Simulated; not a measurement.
Crystal: GdPd3.

```
CELL_PARAMETERS angstrom
4.08000 0.00000 0.00000
0.00000 4.08000 0.00000
0.00000 0.00000 4.08000
ATOMIC_POSITIONS crystal
Gd 0.00000 0.00000 0.00000
Pd 0.50000 0.50000 0.00000
Pd 0.50000 0.00000 0.50000
Pd 0.00000 0.50000 0.50000
```

Base run:

```yaml
Program: an electronic-structure code
Functional: BLYP
Potentials_or_basis: built-in PAW
Cutoff: 420 eV
Density_cutoff: 1680 eV
k_mesh: 7 × 7 × 7
Occupations: fermi-dirac, width 0.05 eV
Spin: collinear spin, ferromagnetic start
Starting_moments: "[7.0, 0.0, 0.0, 0.0] μB"
```

Its results: band gap on the k mesh none (metal or under the smearing width); pressure 15.0 GPa; net moment 7.02 μB per cell; site moments Gd +6.91; Pd +0.01 μB.

**Question.** After a change of settings the same cell gave: band gap on the k mesh none (metal or under the smearing width); pressure -5.5 GPa; net moment 7.04 μB per cell; site moments Gd +6.91; Pd +0.01 μB. Which change was it?
A. functional from BLYP to r2SCAN; cutoff from 420 eV to 500 eV; density cutoff from 1680 eV to 2000 eV
B. functional from BLYP to PBEsol
C. functional from BLYP to LDA

**Answer.** C.

LDA binds more tightly than BLYP, so the same cell stands under less pressure.

Caveats: spin-orbit coupling is left out, which moves the levels of the heavy elements; without U or exact exchange the f levels are misplaced, which can shift volumes; the PAW data sets come from PBE, with cores solved anew for the run's functional, which leaves a small shift of forces and pressure; the potentials were made for another functional, which shifts forces and pressure (some runs).

Not every run made on this cell is shown here.

Time and hardware: 13 timed runs behind this (inputs of 4 atoms) took 5.3 s to 4.5 min of wall time each (median 66 s), on 2 threads of various AMD EPYC and Intel Xeon processors. Among them: LDA band structure, 5.3 s; PBEsol band structure, 5.9 s; BLYP band structure, 7.4 s; r2SCAN band structure, 15 s. Each time covers all that its run computed. The hosts were shared, and the program was a development build.
